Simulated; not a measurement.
Si:

```
Si
1.0
    -2.37137    2.37137    1.32927
     2.37137   -2.37137    1.32927
     2.37137    2.37137   -1.32927
Si
2
Cartesian
  0.0000 0.0000 1.3293
  2.3714 0.0000 0.6646
```

This isn't the form of Si at room conditions, which is diamond.

Program: an electronic-structure code. Alike in all runs: potentials or basis built-in PAW; no spin polarisation; cell as given; k mesh 11 × 11 × 11; cutoff (eV) 420.

Problem. Order these runs on this cell by their pressure, lowest first.
A. level PBE; smearing gaussian 0.029 eV
B. level LDA; smearing fermi-dirac 0.05 eV; points for each segment of the path 14
C. level PBEsol; smearing fermi-dirac 0.05 eV; points for each segment of the path 14

Solution. B (-0.9 GPa), C (0.7 GPa), A (3.2 GPa).

Caveats: the PAW data sets come from PBE, with cores solved anew for the run's functional, which leaves a small shift of forces and pressure (some runs).

Timing: 3 timed runs behind this (inputs of 2 atoms) took 0.69 to 1.5 s of wall time each, on 2 threads of AMD EPYC 7R13 (Zen 3) or Intel Xeon 6975P-C (Granite Rapids). The hosts were shared, so the times are rough. The program was a development build.
